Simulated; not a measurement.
TlBi2:

```
Bi Tl
1.0
     5.70866    0.00000    0.00000
    -2.85433    4.94385    0.00000
     0.00000    0.00000    3.39376
Bi Tl
2 1
Direct
  0.33333 0.66667 0.50000
  0.66667 0.33333 0.50000
  0.00000 0.00000 0.00000
```

The cell is a database's computed one.

Base run:

| Item | Value |
| --- | --- |
| Program | unnamed code |
| Functional | RPBE |
| Potentials or basis | built-in PAW |
| Cutoff | 420 eV (not typed: the program's choice for these potentials) |
| k mesh | 6 × 6 × 8 |
| Occupations | fermi-dirac, width 0.05 eV |
| Spin | no spin polarisation |

Its results: band gap on the k mesh none (metal or under the smearing width); pressure 2.3 GPa.

Task: After a change of settings the same cell gave: band gap on the k mesh none (metal or under the smearing width); pressure 0.1 GPa. Which change was it?
A. functional from RPBE to r2SCAN; cutoff from 420 eV (not typed: the program's choice for these potentials) to 500 eV (not typed: the program's choice for these potentials)
B. functional from RPBE to BLYP
C. functional from RPBE to revPBE

Result: A.

Caveats: spin-orbit coupling is left out, which moves the levels of the heavy elements; the PAW data sets come from PBE, with cores solved anew for the run's functional, which leaves a small shift of forces and pressure.

Runs at the PBE level aren't shown here.

Wall-clock times with 3 atoms in the input: RPBE band structure, 15 s on one thread; BLYP band structure, 15 s on one thread; revPBE band structure, 20 s on one thread; r2SCAN band structure, 38 s on 2 threads. They ran on Intel Xeon at 2.3 GHz or Intel Xeon at 2.5 GHz (Skylake/Cascade Lake). This isn't a like-for-like benchmark. The hosts were shared, and the program was a development build.
